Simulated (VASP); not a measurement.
Wanted: the native input for a VASP 6.6.1 run.

| Item | Value |
| --- | --- |
| Task | density of states |
| Functional | PBE |
| Dispersion | D3(BJ) |
| Potentials or basis | VASP PAW PBE potentials, release 64 (Ca_sv, H, O) |
| Cutoff | 520 eV |
| k mesh | 9 × 9 × 6 |
| Occupations | gaussian, width 0.02 eV |
| Spin | no spin polarisation |
| Dipole correction | no |
| k mesh for the DOS | 14 × 14 × 9 |
| Occupations for the DOS | tetrahedron |
| Further INCAR settings | ALGO = Fast; EDIFF = 1e-06; NBANDS = 20 |

The system is CaH2O2 (Portlandite).

```
Ca H O
1.0
     3.58614    0.00000    0.00000
    -1.79307    3.10569    0.00000
     0.00000    0.00000    4.77822
Ca H O
1 2 2
Direct
  0.00000 0.00000 0.00000
  0.33333 0.66667 0.55729
  0.66667 0.33333 0.44271
  0.33333 0.66667 0.76047
  0.66667 0.33333 0.23953
```

These files were run (other wordings do the same):

POSCAR

```
CaH2O2
1.0
    3.5861405520      0.0000000000      0.0000000000
   -1.7930702760      3.1056888196      0.0000000000
    0.0000000000      0.0000000000      4.7782222287
Ca H O
1 2 2
Direct
    0.0000000000      0.0000000000      0.0000000000
    0.3333333333      0.6666666667      0.5572948015
    0.6666666667      0.3333333333      0.4427051985
    0.3333333333      0.6666666667      0.7604656085
    0.6666666667      0.3333333333      0.2395343915
```

INCAR.step1

```
  PREC = Accurate
  ENCUT = 520
  EDIFF = 1E-6
  ISMEAR = 0
  SIGMA = 0.02
  LREAL = F
  LASPH = T
  NELM = 100
  ALGO = Fast
  ISIF = 2
  LWAVE = F
  LCHARG = T
  GGA = PE
  IVDW = 12
  NBANDS = 20
```

KPOINTS.step1

```
Automatic mesh
0
Gamma
  9 9 6
```

INCAR.step2

```
  PREC = Accurate
  ENCUT = 520
  EDIFF = 1E-6
  ISMEAR = -5
  SIGMA = 0.02
  LREAL = F
  LASPH = T
  NELM = 100
  ALGO = Fast
  ISIF = 2
  LWAVE = F
  LCHARG = F
  GGA = PE
  IVDW = 12
  LORBIT = 10
  NBANDS = 20
  NEDOS = 2001
  ICHARG = 11
```

KPOINTS.step2

```
Automatic mesh
0
Gamma
  14 14 9
```

Potentials or basis: VASP PAW PBE potentials, release 64 (Ca_sv, H, O).

Run with:

```bash
$ cat potpaw_PBE.64/Ca_sv/POTCAR potpaw_PBE.64/H/POTCAR potpaw_PBE.64/O/POTCAR > POTCAR
$ cp INCAR.step1 INCAR
$ cp KPOINTS.step1 KPOINTS
$ mpirun -np 1 vasp_std > vasp.out
$ cp INCAR.step2 INCAR
$ cp KPOINTS.step2 KPOINTS
$ mpirun -np 1 vasp_std > vasp.out
```

Results of the run:

```yaml
Valence_electrons_inside_the_program's_atomic_spheres: Ca 8.16; H 0.75; O 5.13
Dispersion_energy_per_atom: -0.121 eV
```

Wall time 2.6 min on 1 thread of Intel(R) Xeon(R) 6975P-C (Granite Rapids), with other jobs on the host, peak memory 0.32 GiB.
